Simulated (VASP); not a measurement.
Runs of VASP 6.6.1 on MnPt. The structure is tetragonal, space group P4/mmm (No. 123). Conventional cell: a = 2.830 Å, b = 2.830 Å, c = 3.660 Å, α = 90.00°, β = 90.00°, γ = 90.00°. Pt (site symmetry 4/mmm) has 8 Mn at 2.71 Å and 4 Pt at 2.83 Å as nearest neighbours. Mn (site symmetry 4/mmm) has 8 Pt at 2.71 Å and 4 Mn at 2.83 Å as nearest neighbours. 

```csv
task,level,cell,cutoff (eV),smearing,gap on the mesh (eV),pressure (GPa),moment (μB),relaxed volume (Å³/atom)
relaxation of cell and atoms,BLYP+D3(BJ),relaxed,600,fermi-dirac 0.05 eV,none,0.0,(b),(a)
relaxation of cell and atoms,BLYP+D3,relaxed,600,fermi-dirac 0.05 eV,none,0.2,4.16,14.82
single point,PBE,as given,520,gaussian 0.026 eV,none,4.5,4.18,-
relaxation of cell and atoms,BLYP+D4,relaxed,600,fermi-dirac 0.05 eV,none,0.0,4.40,(c)
```

Alike in all rows: potentials or basis VASP PAW PBE potentials, release 64 (Pt, Mn_pv); spin collinear, ferromagnetic start; k mesh 9 × 9 × 7.

Task: Estimate the missing entries.

Result: (a) 14.83; (b) 4.35; (c) 15.12.

Caveats: the PAW data sets were made with another functional, which shifts forces and pressure a little (some runs); pairwise dispersion overbinds metals, which lowers pressure and volume (some runs).

A k mesh can miss the band edges, and the runs leave out spin-orbit coupling on Pt.

A gap of «none» marks a metal or a gap under the smearing width.

Wall times with 2 atoms in the input: PBE single point, 89 s; BLYP+D3 cell relaxation, 3.6 min; BLYP+D3(BJ) cell relaxation, 6.6 min; BLYP+D4 cell relaxation, 8.1 min. They ran on one MPI rank of Intel Xeon Platinum 8259CL (Skylake/Cascade Lake). Launch command: `mpirun -np 1 vasp_std > vasp.out`. This isn't a like-for-like benchmark. The hosts were shared with other jobs, which can slow a run.
